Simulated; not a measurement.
The calculation used DFT PBEsol, scalar-relativistic, plane waves, PAW. Settings: cutoff 420 eV, Γ-centred meshes no coarser than 0.19 Å⁻¹ for metals and 0.3 Å⁻¹ for insulators (2π included), Gaussian smearing.

All energies are static (0 K, no zero-point motion). Larger cells and other orderings weren't all tried, so the list isn't exhaustive. For metals, differences of a few meV/atom aren't resolved. No run is spin-polarised.

12 distinct structures were compared, and only named types are asked about.

Which is lower for Y, the simple hexagonal or the samarium (9R) structure, and by how much?

The samarium (9R) structure, by 456 meV/atom. It takes 30.9 Å³/atom against 31.7.

Which is lower for Y, the bcc or the hcp structure, and by how much?

The hcp structure, by 130 meV/atom. It takes 31.3 Å³/atom against 31.3.

Which is lower for Y, the samarium (9R) or the omega structure, and by how much?

The samarium (9R) structure, by 61 meV/atom. It takes 30.9 Å³/atom against 30.8.

Cost: 22 of the runs behind this (PBEsol cell relaxation) took 4.6 s to 3.4 min of wall time each (median 31 s), on 1 to 2 threads of Arm Neoverse V2 or Intel Xeon Platinum 8375C (Ice Lake), where recorded. Some hosts were shared with other jobs. The program was a development build.
